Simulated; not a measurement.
## MgO: Cd on a Mg site

All numbers are calculated (PBEsol, no spin polarisation, no spin-orbit coupling; PAW set soft_2, 420 eV, k-mesh 2×2×2 shifted by half a step), not measured.

The relaxed host crystal (Kohn–Sham gap 4.62 eV):

```
CELL_PARAMETERS angstrom
0.00000 2.10702 2.10702
2.10702 0.00000 2.10702
2.10702 2.10702 0.00000
ATOMIC_POSITIONS crystal
Mg 0.00000 0.00000 0.00000
O 0.50000 0.50000 0.50000
```

Supercell of 32 atoms, rows of the matrix [[1,1,1],[1,1,-3],[-3,1,1]] times the cell vectors; Cd on a Mg site at (0.000, 0.000, 0.000) in fractions of the cell above. Atoms are relaxed at the host's cell.

Distances from the Cd atom (Å), by shell of the perfect crystal:

| shell | perfect crystal | relaxed, charge 0 |
| --- | --- | --- |
| 6 O | 2.11 | 2.22 |

```tsv
charge	gap of the cell on the mesh (eV)	carriers
0	5.16	none in the bands
```

On this mesh the host's own supercell has a gap of 6.07 eV.

Formation energy of the neutral defect: 4.23 eV, taking atoms from and to the elements' standard states (no corrections for gases), so it belongs to those chemical potentials alone.

Caveats: semilocal functionals make gaps too small, which shifts levels too; small supercell, so energies and levels can be off by tenths of an eV; the atoms kept the symmetry of the start, so a distorted state could lie lower.

Cd replaces Mg as an isovalent cation, which fits the absence of carriers in the neutral cell. The larger Cd ion pushes its six oxygen neighbours outward, from 2.11 to 2.22 Å. This is still shorter than the Cd–O bond in rocksalt CdO, so the stiff MgO lattice leaves the Cd site under compression.

On the same mesh, the gap falls from 6.07 to 5.16 eV. The likely main reason is the Cd 5s orbital, which lies lower than Mg 3s and pulls down the conduction states; mixing of Cd 4d with O 2p may also raise the valence states. The gap alone can't separate these contributions, or tell a shifted band edge from a Cd-derived level split off from it.

The formation energy of 4.23 eV largely reflects the exchange of strong Mg–O bonding for weaker Cd–O bonding when both metals are the references, with size mismatch adding to it. It is therefore no direct measure of Cd solubility in equilibrium with CdO, where the cost should be much lower.

Cost: 4 of the runs behind this (inputs of 2 to 32 atoms) needed 1.2 to 6.8 s of wall time each, on 8 threads of Arm Neoverse V1. For example: PBEsol single point (32 atoms), 1.3 s; PBEsol cell relaxation (2 atoms), 1.5 s; PBEsol relaxation (32 atoms), 6.8 s. Launch command: `dft run input.yaml --threads 8 --pin off --max-ram 16384MiB --backend cpu --events-out ev --progress --plain --runs-dir out`. This isn't a like-for-like benchmark. The machines were shared, and the program was a development build.
